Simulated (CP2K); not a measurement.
Input of a CP2K 2026.2 run:

w_bands.inp

```
&GLOBAL
  PROJECT w_bands
  RUN_TYPE ENERGY_FORCE
  PRINT_LEVEL LOW
&END GLOBAL
&FORCE_EVAL
  METHOD QS
  STRESS_TENSOR ANALYTICAL
  &DFT
    BASIS_SET_FILE_NAME BASIS_MOLOPT_UZH
    POTENTIAL_FILE_NAME GTH_POTENTIALS
    &MGRID
      CUTOFF 450
      REL_CUTOFF 60
      NGRIDS 5
    &END MGRID
    &QS
      METHOD GPW
      EPS_DEFAULT 1.0E-9
    &END QS
    &KPOINTS
      SCHEME MONKHORST-PACK 12 12 12
      GAMMA_CENTERED T
      SYMMETRY T
      SYMMETRY_BACKEND SPGLIB
    &END KPOINTS
    &SCF
      SCF_GUESS ATOMIC
      EPS_SCF 1.0E-6
      MAX_SCF 100
      ADDED_MOS 11
      CHOLESKY OFF
      EPS_EIGVAL 1.0E-7
      &DIAGONALIZATION ON
        ALGORITHM STANDARD
      &END DIAGONALIZATION
      &MIXING ON
        METHOD BROYDEN_MIXING
        ALPHA 0.4
        BETA 1.5
        NBUFFER 8
      &END MIXING
      &SMEAR ON
        METHOD FERMI_DIRAC
        ELECTRONIC_TEMPERATURE [K] 300.557
      &END SMEAR
    &END SCF
    &XC
      &XC_FUNCTIONAL
        &LDA_X
        &END LDA_X
        &LDA_C_PW
        &END LDA_C_PW
      &END XC_FUNCTIONAL
    &END XC
    &PRINT
      &KPOINTS ON
      &END KPOINTS
      &MULLIKEN ON
      &END MULLIKEN
      &MO ON
        ENERGIES T
        OCCUPATION_NUMBERS T
        &EACH
          QS_SCF 0
        &END EACH
        ADD_LAST NUMERIC
      &END MO
      &LOWDIN ON
      &END LOWDIN
      &HIRSHFELD ON
        SHAPE_FUNCTION DENSITY
      &END HIRSHFELD
      &BAND_STRUCTURE
        FILE_NAME bands.bs
        ADDED_MOS 6
        &KPOINT_SET
          UNITS B_VECTOR
          NPOINTS 6
          SPECIAL_POINT GAMMA 0.00000000 0.00000000 0.00000000
          SPECIAL_POINT H 0.50000000 -0.50000000 0.50000000
          SPECIAL_POINT N 0.00000000 0.00000000 0.50000000
          SPECIAL_POINT GAMMA 0.00000000 0.00000000 0.00000000
          SPECIAL_POINT P 0.25000000 0.25000000 0.25000000
          SPECIAL_POINT H 0.50000000 -0.50000000 0.50000000
        &END KPOINT_SET
        &KPOINT_SET
          UNITS B_VECTOR
          NPOINTS 6
          SPECIAL_POINT P 0.25000000 0.25000000 0.25000000
          SPECIAL_POINT N 0.00000000 0.00000000 0.50000000
        &END KPOINT_SET
      &END BAND_STRUCTURE
    &END PRINT
  &END DFT
  &SUBSYS
    &CELL
      ABC 2.7407019351 2.7407019351 2.7407019351
      ALPHA_BETA_GAMMA 109.4712206334 109.4712206344 109.4712206344
      PERIODIC XYZ
    &END CELL
    &COORD
      SCALED
      W   0.0000000000 0.0000000000 0.0000000000
    &END COORD
    &KIND W
      BASIS_SET TZVP-MOLOPT-PBE-GTH-q14
      POTENTIAL GTH-PADE-q14
    &END KIND
    &PRINT
      &ATOMIC_COORDINATES ON
      &END ATOMIC_COORDINATES
      &CELL ON
      &END CELL
    &END PRINT
  &END SUBSYS
  &PRINT
    &FORCES ON
    &END FORCES
    &STRESS_TENSOR ON
    &END STRESS_TENSOR
  &END PRINT
&END FORCE_EVAL
```

Potentials or basis: GTH_POTENTIALS W GTH-PADE-q14; TZVP-MOLOPT-PBE-GTH basis.

The run is started by

```sh
$ OMP_NUM_THREADS=2 cp2k.psmp -i w_bands.inp -o w_bands.out
```

Q: What does it give for the pressure?

A: -67.8 GPa.

Q: Predict the band gap on the k mesh.

A: None (metal or under the smearing width).

Levels at the corners of the path, in eV from the Fermi level:
```
point  band 5  band 6  band 7  band 8  band 9  band 10
    Γ   -9.96   -1.39   -1.39   -1.39    2.25     2.26
    H   -6.08   -6.08    5.25    5.25    5.26     8.62
    N   -6.34   -3.79    1.02    2.03    3.07     6.11
    Γ   -9.96   -1.39   -1.39   -1.39    2.25     2.26
    P   -2.55   -2.55   -2.55    3.17    3.19     6.28
    H   -6.08   -6.08    5.25    5.25    5.26     8.62
    P   -2.55   -2.55   -2.55    3.17    3.19     6.28
    N   -6.34   -3.79    1.02    2.03    3.07     6.11
```

Caveat: the pressure on the cell as given is tens of GPa; spin-orbit coupling is left out, which moves the levels of the heavy elements; the basis of atomic orbitals isn't converged, which shifts pressures, moduli and gaps; the run breaks the cell's symmetry a little.

Time and hardware: the LDA band structure behind this took 78 s (wall time) on 2 threads of Arm Neoverse V2. The host was shared, so the time is rough.
